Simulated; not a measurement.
# LaSb (Fm-3m): single point with PBE0

Aim: the single point of LaSb with PBE0.

All numbers are computed with an electronic-structure code; they aren't measurements. Logs are shortened: lines on timing, memory, paths and dates and some standing lists are left out, and cuts for length are marked.

## 1. The crystal as given

Symmetry: Fm-3m, No. 225, cubic system. Conventional cell: a = 6.490 Å, b = 6.490 Å, c = 6.490 Å, α = 90.00°, β = 90.00°, γ = 90.00°. La (site symmetry m-3m) is surrounded by 6 Sb at 3.25 Å. Sb (site symmetry m-3m) is surrounded by 6 La at 3.25 Å.

## 2. Single point, PBE0, spin-orbit coupling, no magnetisation

The input, input.yaml:

```yaml
crystal:
  lattice:
    - [0.0, 3.245, 3.245]
    - [3.245, 0.0, 3.245]
    - [3.245, 3.245, 0.0]
  atoms:
    - { symbol: La, position: [0.0, 0.0, 0.0] }
    - { symbol: Sb, position: [0.5, 0.5, 0.5] }
hamiltonian:
  xc: pbe0
  pseudopotentials: { kind: paw_fr }
magnetization:
  noncollinear: true
  spin_orbit: true
kpoints:
  mp_grid: { grid: [3, 3, 3] }
scf:
  occupations: { method: fermi_dirac, width: 0.05 }
output:
  forces: true
  stress: true
  eigenvalues: true
```

Potentials or basis: built-in PAW.

The run is started by

```
dft run input.yaml --threads 2 --pin off --max-ram 5632MiB --backend cpu --events-out ev --progress --plain --runs-dir out
```

Standard output:

```text
Warning: output.stress: scf.convergence.dr2_threshold = 1e-7 eV (the SCF's general default) is looser than the 2e-10 eV advised for a printed stress (1e-10 eV for each atom of the cell: 2). What an SCF threshold leaves in a stress goes as its square root, and in the free energy as the threshold itself, and one threshold admits the most on a small cell: of the crystals measured, under no hybrid functional and no lock of the moments, on runs that ended without the residual-converged pass, on stresses that held no estimate of that error, the worst erred by over 100 MPa in a component at 1e-7 eV an atom and by under 5 at 1e-10. Set scf.convergence.dr2_threshold to 2e-10 eV or tighter. The threshold is an SCF's pass mark: one that does not reach it within its budget of iterations ends unconverged, or closes short of it on a stop that the run arms, and scf.convergence.dr2_threshold's page says what that costs each kind of run
Warning: output.stress: scf.exx.energy_threshold = 1e-6 eV is looser than the 2e-8 eV advised for a stress under a hybrid functional (1e-8 eV for each atom of the cell: 2). Every SCF of the exchange loop can meet its threshold on dr2 while the loop round them stops early: no threshold on dr2 bounds what that leaves in the stress. Set scf.exx.energy_threshold to 2e-8 eV or tighter. The threshold is the loop's pass mark: a loop that does not reach it within its budget of cycles ends unconverged, and scf.exx.energy_threshold's page has the law
Warning: RAYON_NUM_THREADS=2 ignored (pool sized by the plan → 2); use --threads N
Engine: dft, x86_64-unknown-linux-gnu
Pseudopotentials: kind: paw_fr
Pseudopotential: La, paw_fr, valence charge 11, recommended cutoff 420 eV (normal), La.paw#standard-fr
Pseudopotential: Sb, paw_fr, valence charge 15, recommended cutoff 420 eV (normal), Sb.paw#standard-fr
Functional definition: PBE0
  parameter a = 0.25
  parameter kappa = 0.804
  parameter beta = 0.06672455060314922
  exchange = (1 - a)*pbe_x(kappa = kappa, mu = beta*pi^2/3) + a*exact_x
  correlation = pbe_c(beta = beta)
non-collinear run that drives no moment, with spin-orbit: no starting moment large enough to seed its density (crystal.atoms[].spin), no starting occupations that ask for one, no magnetisation constraint and no magnetic field, so the semilocal B_xc is pinned to zero
Crystal: 2 atoms, lattice volume = 68.340 Å³
Basis set: ecut = 420 eV, 1363 PW (Γ), exchange–correlation on 64×64×64 points (8 copies of the dense FFT grid, shifted against one another)
Bands: 34, of which v1, the nominal top of the filled ones, is band 26 counted from 1 (25 counted from 0)
Symmetry: 48 space group operations + 48 with time reversal
Magnetic group: BNS 225.117 (UNI 1619), of the structure as read, at distance tolerance 4.1e-5 Å
k-points: 4 of 27
Projection manifold: j_resolved (fully-relativistic pseudo-atomic orbitals)
Non-local potential: La, projectors of the file, l = 0: 3, l = 1: 4, l = 2: 4, l = 3: 6
Non-local potential: Sb, projectors of the file, l = 0: 2, l = 1: 4, l = 2: 4, l = 3: 4
PAW form: soft (Blöchl's): semilocal exchange-correlation on the pseudo side does not see the compensation charge
PAW frozen core: La, regenerated for the run's functional, and the local potential with it (the file was generated under x = pbe(κ = 0.804, μ = 0.2195149727645171), c = pbe(β = 0.06672455060314922))
PAW frozen core: Sb, regenerated for the run's functional, and the local potential with it (the file was generated under x = pbe(κ = 0.804, μ = 0.2195149727645171), c = pbe(β = 0.06672455060314922))
PAW one-centre angular grid: La, 590 points (default); XC on 64 Gauss nodes
PAW one-centre angular grid: Sb, 590 points (default); XC on 96 Gauss nodes
Initial density: superposition of atomic densities (chi_scale 0.1, normalization cell, long waves kept (reshape's long-wave potential 0.00 eV rms))
Initial wavefunctions: pseudopotential atomic-orbital guess
Functional: x = pbe(κ = 0.804, μ = 0.2195149727645171), c = pbe(β = 0.06672455060314922), warm-up for x = 0.75 pbe(κ = 0.804, μ = 0.2195149727645171) + 0.25 exact, c = pbe(β = 0.06672455060314922)
SCF iter   1: F=—  HF=-12744.963641 eV  |F-HF|=—  |Δ(HF+E_count)|=         —  Δρ=3.04e-2  dr2=1.19e0  dr2_m=0.00e0 (ungated)  ethr=1.00e-1  |M|=0.00e0 ∫|m|=0.00e0 μB  |m|>n=0.0e0 m-floor=0.0e0 τ_xc=0.0e0  β_m=0.30  ⟨swp⟩=3.0  Hψ=540  notcnv=0
preconditioner: auto → Kerker (q_TF=auto, 2.322 Å⁻¹)  [metal: Δε(μ)=0.132 eV  Ē_g=4.320 eV  σ=0.050 eV  W_gap=0.44  n_scr=14 (ndim 8)  ℏωp=12.7 eV  f_vac=0.000  D(μ)=3.17/eV (n_scr^D=26)]
spin=Noncollinear: Kerker preconditioning applied to the charge; magnetization (m_x, m_y, m_z) channels mix plain (no charge-response kernel on spin).
SCF iter   2: F=—  HF=-12744.799660 eV  |F-HF|=—  |Δ(HF+E_count)|=   1.64e-1  Δρ=2.15e-2  dr2=6.02e-1  dr2_m=0.00e0 (ungated)  ethr=4.58e-3  |M|=0.00e0 ∫|m|=0.00e0 μB  |m|>n=0.0e0 m-floor=0.0e0 τ_xc=0.0e0  β_m=0.58  ⟨swp⟩=4.5  Hψ=350  notcnv=0
preconditioner: auto → none  [insulator: Δε(μ)=0.465 eV  Ē_g=4.537 eV  σ=0.050 eV  W_gap=0.59  n_scr=14 (ndim 8)  ℏωp=12.7 eV  f_vac=0.000  D(μ)=3.90/eV (n_scr^D=50)]
SCF iter   3: F=—  HF=-12744.747527 eV  |F-HF|=—  |Δ(HF+E_count)|=   5.21e-2  Δρ=1.04e-2  dr2=1.59e-1  dr2_m=0.00e0 (ungated)  ethr=2.32e-3  |M|=0.00e0 ∫|m|=0.00e0 μB  |m|>n=0.0e0 m-floor=0.0e0 τ_xc=0.0e0  β_m=0.52  ⟨swp⟩=6.5  Hψ=474  notcnv=0  defer=8
iter 4 solved again at ethr=5.88e-5 eV; its pass at ethr=6.10e-4 eV (dr2=1.53e-2 eV) is discarded
SCF iter   4: F=—  HF=-12744.706915 eV  |F-HF|=—  |Δ(HF+E_count)|=   4.06e-2  Δρ=3.95e-3  dr2=1.50e-2  dr2_m=0.00e0 (ungated)  ethr=5.88e-5  |M|=0.00e0 ∫|m|=0.00e0 μB  |m|>n=0.0e0 m-floor=0.0e0 τ_xc=0.0e0  β_m=0.76  ⟨swp⟩=3.2  Hψ=714  notcnv=0  defer=18
SCF iter   5: F=—  HF=-12744.706915 eV  |F-HF|=—  |Δ(HF+E_count)|=   1.88e-7  Δρ=9.48e-4  dr2=1.57e-3  dr2_m=0.00e0 (ungated)  ethr=5.78e-5  |M|=0.00e0 ∫|m|=0.00e0 μB  |m|>n=0.0e0 m-floor=0.0e0 τ_xc=0.0e0  β_m=0.70  ⟨swp⟩=6.0  Hψ=428  notcnv=0  defer=10
SCF iter   6: F=—  HF=-12744.706595 eV  |F-HF|=—  |Δ(HF+E_count)|=   3.20e-4  Δρ=4.94e-4  dr2=4.07e-4  dr2_m=0.00e0 (ungated)  ethr=6.04e-6  |M|=0.00e0 ∫|m|=0.00e0 μB  |m|>n=0.0e0 m-floor=0.0e0 τ_xc=0.0e0  β_m=0.74  ⟨swp⟩=5.0  Hψ=324  notcnv=0  defer=2
[... 21 lines left out ...]
SCF iter   6: F=—  HF=-12740.548456 eV  |F-HF|=—  |Δ(HF+E_count)|=   4.84e-4  Δρ=5.10e-5  dr2=8.96e-5  dr2_m=0.00e0 (ungated)  ethr=9.17e-9  |M|=0.00e0 ∫|m|=0.00e0 μB  |m|>n=0.0e0 m-floor=0.0e0 τ_xc=0.0e0  β_m=0.70  ⟨swp⟩=7.5  Hψ=664  notcnv=0  defer=10
SCF iter   7: F=—  HF=-12740.549707 eV  |F-HF|=—  |Δ(HF+E_count)|=   1.25e-3  Δρ=2.44e-4  dr2=8.73e-5  dr2_m=0.00e0 (ungated)  ethr=5.73e-10  |M|=0.00e0 ∫|m|=0.00e0 μB  |m|>n=0.0e0 m-floor=0.0e0 τ_xc=0.0e0  β_m=0.70  ⟨swp⟩=9.8  Hψ=850  notcnv=0  defer=20
SCF iter   8: F=-12740.549671 eV  HF=-12740.549671 eV  |F-HF|=5.85e-9  |Δ(HF+E_count)|=   3.55e-5  Δρ=8.60e-6  dr2=1.37e-6  dr2_m=0.00e0 (ungated)  ethr=5.73e-10  |M|=0.00e0 ∫|m|=0.00e0 μB  |m|>n=0.0e0 m-floor=0.0e0 τ_xc=0.0e0  ⟨swp⟩=8.0  Hψ=666  notcnv=0  defer=10
SCF 2 stopped early in 8 iterations: F = -12740.549671 eV  dr2 = 1.37e-6
hybrid outer 1: dexx = +3.242e-2 eV, tail = 4.48e-5 eV
Projection manifold: j_resolved (fully-relativistic pseudo-atomic orbitals)
Frozen-core exchange: fock
SCF iter   1: F=—  HF=-12740.548747 eV  |F-HF|=—  |Δ(HF+E_count)|=         —  Δρ=3.65e-5  dr2=3.78e-6  dr2_m=0.00e0 (ungated)  ethr=8.62e-7  |M|=0.00e0 ∫|m|=0.00e0 μB  |m|>n=0.0e0 m-floor=0.0e0 τ_xc=0.0e0  β_m=0.30  ⟨swp⟩=10.2  Hψ=488  notcnv=0
preconditioner: auto → none  [insulator: Δε(μ)=0.901 eV  Ē_g=7.489 eV  σ=0.050 eV  W_gap=0.67  n_scr=14 (ndim 8)  ℏωp=12.7 eV  f_vac=0.000  D(μ)=1.98/eV (n_scr^D=14)]
SCF iter   2: F=—  HF=-12740.548747 eV  |F-HF|=—  |Δ(HF+E_count)|=   1.42e-7  Δρ=1.21e-5  dr2=2.12e-6  dr2_m=0.00e0 (ungated)  ethr=6.58e-9  |M|=0.00e0 ∫|m|=0.00e0 μB  |m|>n=0.0e0 m-floor=0.0e0 τ_xc=0.0e0  β_m=0.65  ⟨swp⟩=4.5  Hψ=354  notcnv=0
SCF iter   3: F=—  HF=-12740.548747 eV  |F-HF|=—  |Δ(HF+E_count)|=  7.20e-10  Δρ=4.47e-6  dr2=2.06e-6  dr2_m=0.00e0 (ungated)  ethr=2.81e-10  |M|=0.00e0 ∫|m|=0.00e0 μB  |m|>n=0.0e0 m-floor=0.0e0 τ_xc=0.0e0  β_m=0.68  ⟨swp⟩=4.2  Hψ=398  notcnv=0
SCF iter   4: F=—  HF=-12740.548779 eV  |F-HF|=—  |Δ(HF+E_count)|=   3.22e-5  Δρ=1.81e-5  dr2=2.50e-7  dr2_m=0.00e0 (ungated)  ethr=5.78e-11  |M|=0.00e0 ∫|m|=0.00e0 μB  |m|>n=0.0e0 m-floor=0.0e0 τ_xc=0.0e0  β_m=0.68  ⟨swp⟩=7.8  Hψ=706  notcnv=0  defer=16
SCF iter   5: F=—  HF=-12740.548779 eV  |F-HF|=—  |Δ(HF+E_count)|=   6.54e-8  Δρ=4.80e-6  dr2=1.01e-7  dr2_m=0.00e0 (ungated)  ethr=5.78e-11  |M|=0.00e0 ∫|m|=0.00e0 μB  |m|>n=0.0e0 m-floor=0.0e0 τ_xc=0.0e0  β_m=0.82  ⟨swp⟩=6.0  Hψ=474  notcnv=0  defer=6
SCF iter   6: F=—  HF=-12740.548779 eV  |F-HF|=—  |Δ(HF+E_count)|=   6.85e-9  Δρ=4.21e-7  dr2=8.29e-8  dr2_m=0.00e0 (ungated)  ethr=5.78e-11  |M|=0.00e0 ∫|m|=0.00e0 μB  |m|>n=0.0e0 m-floor=0.0e0 τ_xc=0.0e0  β_m=0.88  ⟨swp⟩=5.2  Hψ=314  notcnv=0  defer=4
SCF iter   7: F=—  HF=-12740.548779 eV  |F-HF|=—  |Δ(HF+E_count)|=   4.62e-7  Δρ=4.90e-6  dr2=1.55e-8  dr2_m=0.00e0 (ungated)  ethr=1.00e-12  |M|=0.00e0 ∫|m|=0.00e0 μB  |m|>n=0.0e0 m-floor=0.0e0 τ_xc=0.0e0  β_m=0.88  ⟨swp⟩=6.8  Hψ=586  notcnv=0
SCF iter   8: F=-12740.548779 eV  HF=-12740.548779 eV  |F-HF|=4.37e-11  |Δ(HF+E_count)|=   4.50e-9  Δρ=4.53e-7  dr2=4.63e-9  dr2_m=0.00e0 (ungated)  ethr=1.00e-12  |M|=0.00e0 ∫|m|=0.00e0 μB  |m|>n=0.0e0 m-floor=0.0e0 τ_xc=0.0e0  ⟨swp⟩=6.0  Hψ=429  notcnv=0
SCF 3 converged in 8 iterations: F = -12740.548779 eV  dr2 = 4.63e-9
  Residual-converged pass: ⟨swp⟩=2.0  Hψ=176  notcnv=0  max |occ|·‖R‖ = 2.1e-6 eV (tolerance 2.4e-6 eV)  dr2=4.63e-9  dr2_m=0.00e0 (ungated)  dr2_onsite=1.20e-11  max |Δocc| = 6.3e-14
hybrid outer 2: dexx = +5.004e-6 eV, tail = 2.48e-8 eV, Δε = 3.21e-3 eV (about 8.09e-5 eV left of the loop's levels)
hybrid SCF converged: 2 outer / 16 inner (+12 warm-up), last move |dexx| = 5.00e-6 eV, tail = 2.48e-8 eV
Magnetization: |M| = 0.0000 μB,  M = (+0.0000, +0.0000, +0.0000) μB
Absolute magnetization: 0.0000 μB (∫|m|)
  site 0: m = (+0.0000, +0.0000, +0.0000) μB, |m| = 0.0000 μB  (R = 1.34 Å)
  site 1: m = (+0.0000, +0.0000, +0.0000) μB, |m| = 0.0000 μB  (R = 1.34 Å)
Free energy (F): -12740.548779 eV
Frozen-core exchange: fock
Harris-Foulkes:  -12740.548779 eV  (|F-HF|=4.37e-11)
Internal energy: -12740.534633 eV  (E = F + TS)
E sigma→0 (E₀):  -12740.541706 eV
Entropy (-TS):   -0.014146 eV (-7.073 meV/atom)
Fermi energy:    9.862494 eV
--- Per-component energies (eV) ---
  E_band       = -268.120979
  E_kinetic    = 399.413775
  E_local      = -2062.667723  (includes V_loc(G=0)·N_el)
  E_nonlocal   = 457.106748
  E_hartree    = 899.949437
  E_xc         = -215.023446
  E_vxc        = -189.378854  (∫ρ·V_xc dr)
  E_exx        = -73.083152  (= α·E_x^exact, valence–valence)
  E_paw        = -9987.296965  (= ΣΔE_a)
  E_vpaw       = -526.327532  (= ΣTr[D̂ρ^β])
  E_aug_tail   = -0.000002  (compensation charges beyond the density's cutoff)
  E_ewald      = -2158.808750
  E_core_change = -0.124556  (= ΣΔE_core)
  E_smearing   = -0.014146  (= −TS)
  E_closure    = 0.000000  (closes the sum)
  Σ components = -12740.548779   (vs F -12740.548779, Δ=-1.82e-12)
--- Forces (eV/Å), atoms counted from 1 ---
  atom   1  La     0.00000000     0.00000000     0.00000000
  atom   2  Sb    -0.00000000     0.00000000     0.00000000
  max |Σ_I F_I| component: 8.87e-25 eV/Å
--- Stress (GPa, compression-positive) ---
        1.633493       0.000000       0.000000
       -0.000000       1.633493       0.000000
        0.000000       0.000000       1.633493
  P = ⅓ Tr σ = 1.6335 GPa (16.335 kbar)
--- Band table (eV) ---
  k-point 0: bands = ["-26.1381", "-26.1381", "-21.5034", "-21.5034", "-21.5034", "-21.5034", "-20.2407", "-20.2407", "-20.2407", "-20.2407", "-20.2236", "-20.2236", "-10.3974", "-10.3974", "-7.8543", "-7.8543", "-7.8543", "-7.8543", "-0.9235", "-0.9235", "8.9527", "8.9527", "10.4326", "10.4326", "10.4326", "10.4326", "11.4920", "11.4920", "11.4920", "11.4920", "11.5843", "11.5843", "12.1704", "12.1704"]
  k-point 1: bands = ["-26.1217", "-26.1217", "-21.5034", "-21.5034", "-21.5025", "-21.5025", "-20.2419", "-20.2419", "-20.2394", "-20.2394", "-20.2219", "-20.2219", "-10.4734", "-10.4734", "-8.0894", "-8.0894", "-7.8593", "-7.8593", "0.1781", "0.1781", "6.1436", "6.1436", "7.4231", "7.4231", "7.7238", "7.7238", "12.3436", "12.3436", "12.8575", "12.8575", "12.8663", "12.8663", "14.1606", "14.1606"]
  k-point 2: bands = ["-26.1188", "-26.1188", "-21.5025", "-21.5025", "-21.4999", "-21.4999", "-20.2395", "-20.2395", "-20.2365", "-20.2365", "-20.2213", "-20.2213", "-10.4931", "-10.4931", "-8.0660", "-8.0660", "-7.9496", "-7.9496", "-0.1474", "-0.1474", "6.5738", "6.5738", "8.4445", "8.4445", "8.9947", "8.9947", "9.8972", "9.8972", "12.8665", "12.8665", "13.8677", "13.8677", "14.0005", "14.0005"]
  k-point 3: bands = ["-26.1135", "-26.1135", "-21.5027", "-21.5027", "-21.4996", "-21.4996", "-20.2404", "-20.2404", "-20.2361", "-20.2361", "-20.2211", "-20.2211", "-10.5178", "-10.5178", "-8.1201", "-8.1201", "-7.9763", "-7.9763", "0.2360", "0.2360", "6.3823", "6.3823", "7.3069", "7.3069", "7.6311", "7.6311", "12.0862", "12.0862", "13.4059", "13.4059", "13.6558", "13.6558", "13.9774", "13.9774"]
```

It took 56 s on 2 threads of Intel Xeon Platinum 8488C (Sapphire Rapids), shared host; peak memory 1 GiB.

Results:

```
Free energy            : -12740.5488 eV
Pressure               : 1.6 GPa
Band gap on the k mesh : none (metal or under the smearing width)
```

Levels at points of the mesh, in eV from the Fermi level:
| k point | band 22 | band 23 | band 24 | band 25 | band 26 | band 27 | band 28 | band 29 | band 30 | band 31 |
| --- | --- | --- | --- | --- | --- | --- | --- | --- | --- | --- |
| (0.00, 0.00, 0.00) | -0.91 | 0.57 | 0.57 | 0.57 | 0.57 | 1.63 | 1.63 | 1.63 | 1.63 | 1.72 |

Caveat: the k mesh is coarse (spacing up to 0.56 Å⁻¹), so the values aren't converged, least of all with exact exchange; the magnetic or orbital state may not be the lowest; the PAW data sets come from PBE, with cores solved anew for the run's functional, which leaves a small shift of forces and pressure; the thresholds are loose for stress.
